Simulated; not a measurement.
## What DFT gives for Na5ReO6

```
Na Re O
1.0
     2.82770    4.34091    0.00000
     2.82770   -4.34091    0.00000
     1.99901    0.00000   -5.20488
Na Re O
5 1 6
Direct
  0.66670 0.33330 0.00000
  0.33330 0.66670 0.00000
  0.82630 0.17370 0.50000
  0.17370 0.82630 0.50000
  0.50000 0.50000 0.50000
  0.00000 0.00000 0.00000
  0.65520 0.93060 0.21290
  0.06940 0.34480 0.78710
  0.34480 0.06940 0.78710
  0.93060 0.65520 0.21290
  0.79740 0.79740 0.79940
  0.20260 0.20260 0.20060
```

Method: r2SCAN, no spin polarisation; PAW, plane waves to 500 eV, 5×5×5 Γ-centred mesh, fermi-dirac occupations (width 0.1 eV), atoms fixed.

(1) Describe some of the short contacts.

(2) Where is the largest force?

(3) Is there a gap, and of what kind?

(4) What is the formation energy?

(5) What is the character of the valence top and the conduction bottom?

(6) What does the stress say?

Origin: a database entry at a rescaled volume. Caveats: no spin-orbit coupling, which can shift this gap by tenths of an eV; forces this large suggest misplaced atoms in the database entry; atoms or cell far from equilibrium.

Cost: 45 s on 1 thread of Intel(R) Xeon(R) 6975P-C (Granite Rapids), with other jobs on the host, peak memory 1.1 GiB (start from a saved density). The time holds forces, stress, DOS, bands, ELF.

## Answers

(1) Re–O at 1.79 Å: least valence density 1.47 e/Å³ and ELF 0.31 there. Na–O at 2.16 Å: least valence density 0.23 e/Å³ and ELF 0.04 there, a closed-shell (ionic or weak) contact. Both are smooth PAW fields, read partly inside the augmentation spheres.

(2) The largest is on O7 (and as large on other atoms): 4.00 eV/Å, components (-1.21, -3.32, -1.88). It makes 166° with the line to a nearest neighbour, Re6 at 1.79 Å, pointing away from it.

(3) The gap is 3.16 eV, indirect (the least direct gap found is 3.18 eV).

(4) -1.78 eV an atom against the elements' usual phases (free molecules for gases, crystals otherwise, with no correction for O₂ or N₂), so it is bound against them; other compounds may still compete. Relaxing would lower it.

(5) Within 0.7 eV of the edges, the states project mainly on O p (98 %) below the gap and on Re d (52 %) and O p (40 %) above it.

(6) The pressure is 21.8 GPa (compression positive), so with the atoms held at these fractions the cell would first expand; the forces are large, so a full relaxation may end otherwise. The principal stresses 8.3, 19.8, 37.4 GPa differ, so its shape would change too.
